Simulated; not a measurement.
Write the native input for the program that does the following.

| Item | Value |
| --- | --- |
| Task | band structure |
| Functional | PBEsol |
| Potentials or basis | built-in PAW |
| Cutoff | 420 eV (not typed: the program's choice for these potentials) |
| k mesh | 8 × 8 × 8 |
| Occupations | fermi-dirac, width 0.05 eV |
| Spin | collinear spin, ferromagnetic start |
| Starting moments | [0.0, 7.0, 0.0, 0.0, 0.0] μB |
| Path | [["G", "X", "Y", "S", "G", "Z", "S1", "N", "P", "Y1", "Z"], ["X", "P"]] |
| Points for each segment of the path | 14 |

Crystal: EuGe3Pt.

```
Pt Eu Ge
1.0
    -2.23165    2.23165    5.03125
     2.23165   -2.23165    5.03125
     2.23165    2.23165   -5.03125
Pt Eu Ge
1 1 3
Direct
  0.64751 0.64751 0.00000
  0.00000 0.00000 0.00000
  0.25688 0.75688 0.50000
  0.75688 0.25688 0.50000
  0.40450 0.40450 0.00000
```

The input as run:

input.yaml

```yaml
crystal:
  lattice:
    - [-2.23165, 2.23165, 5.03125]
    - [2.23165, -2.23165, 5.03125]
    - [2.23165, 2.23165, -5.03125]
  atoms:
    - { symbol: Pt, position: [0.64751, 0.64751, 0.0] }
    - { symbol: Eu, position: [0.0, 0.0, 0.0], spin: 7.0 }
    - { symbol: Ge, position: [0.25688, 0.75688, 0.5] }
    - { symbol: Ge, position: [0.75688, 0.25688, 0.5] }
    - { symbol: Ge, position: [0.4045, 0.4045, 0.0] }
hamiltonian:
  xc: pbesol
  pseudopotentials: { kind: paw }
magnetization:
  spin_polarized: true
kpoints:
  mp_grid: { grid: [8, 8, 8] }
  band_path:
    path:
      - [[0.0, 0.0, 0.0], [0.0, 0.0, 0.5], [-0.098371745, 0.098371745, 0.5], [-0.2991858725, 0.2991858725, 0.2991858725], [0.0, 0.0, 0.0], [0.5, 0.5, -0.5], [0.2991858725, 0.7008141275, -0.2991858725], [0.0, 0.5, 0.0], [0.25, 0.25, 0.25], [0.5, 0.5, -0.098371745], [0.5, 0.5, -0.5]]
      - [[0.0, 0.0, 0.5], [0.25, 0.25, 0.25]]
    npoints: 14
scf:
  occupations: { method: fermi_dirac, width: 0.05 }
  n_extra_bands: 12
output:
  forces: true
  stress: true
  eigenvalues: true
  fatbands: true
  write_density: true
  write_potential: true
  elf: true
  volumetric_format: npy
```

Potentials or basis: built-in PAW.

Launch:

```sh
$ dft run input.yaml --threads 2 --pin off --max-ram 5632MiB --backend cpu --events-out ev --progress --plain --runs-dir out
```

It gave:

```yaml
Pressure: -1.9 GPa
Largest_force: 0.154 eV/Å
Band_gap_on_the_k_mesh: none (metal or under the smearing width)
Net_moment: 6.77 μB per cell
Absolute_moment: 6.96 μB per cell
Site_moments: Pt -0.02; Eu +6.73; Ge -0.01 μB
```

Caveat: spin-orbit coupling is left out, which moves the levels of the heavy elements; without U or exact exchange the f levels are misplaced, which can close gaps and shift moments and volumes; the PAW data sets come from PBE, with cores solved anew for the run's functional, which leaves a small shift of forces and pressure.

Wall time 41 s on 2 threads of AMD EPYC 9R45 96-Core Processor (Zen 5), on a shared host, peak memory 1 GiB.
